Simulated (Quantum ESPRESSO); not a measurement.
YN:

```
CELL_PARAMETERS angstrom
0.00000 2.64799 2.64799
2.64799 0.00000 2.64799
2.64799 2.64799 0.00000
ATOMIC_POSITIONS crystal
Y 0.00000 0.00000 0.00000
N 0.25000 0.25000 0.25000
```

The cell comes from a database or a generator and needn't be the stable form of this composition.

| Quantity | Value |
| --- | --- |
| Program | Quantum ESPRESSO 7.5 |
| Task | single point |
| Functional | PBE |
| Potentials or basis | SSSP 1.3 efficiency PBE |
| Cutoff | 816 eV |
| Density cutoff | 6531 eV |
| k mesh | 9 × 9 × 9 |
| Occupations | fermi-dirac, width 0.05 eV |
| Spin | no spin polarisation |

On this cell: pressure -1.3 GPa; largest force zero by symmetry; band gap on the k mesh 2.10 eV, indirect (least direct gap 2.33 eV).

The same run follows on a disturbed copy (atoms moved at random, drawn with an rms of 0.05 Å):

```xyz
2
Lattice="0.0000 2.6480 2.6480 2.6480 0.0000 2.6480 2.6480 2.6480 0.0000" Properties=species:S:1:pos:R:3 pbc="T T T"
Y    -0.0097   -0.0061    0.0304
N     1.3345    1.3129    1.3445
```

Question: What changes?

Answer: The energy moves by +1.0 meV/atom; pressure -1.3 GPa; largest force 0.176 eV/Å; band gap on the k mesh 2.10 eV, indirect (least direct gap 2.31 eV).

Forces in eV/Å, atoms in the order of the input:
```
Y    0.155 -0.034 -0.075
N   -0.155  0.034  0.075
```

Stress tensor (GPa, compression positive):
```
-1.31  0.24  0.11
 0.24 -1.29 -0.50
 0.11 -0.50 -1.30
```

Caveats: an odd mesh through Γ misses points on the zone boundary, where band edges often lie.

Timing: of two timed runs behind this (PBE single point; inputs of 2 atoms), the shorter took 30 s of wall time and the longer 3.2 min, on one thread of Intel Xeon Platinum 8259CL (Skylake/Cascade Lake). Launch command of the longer: `OMP_NUM_THREADS=1 pw.x -in pw.in > pw.out`. The hosts were shared with other jobs, which can slow a run.
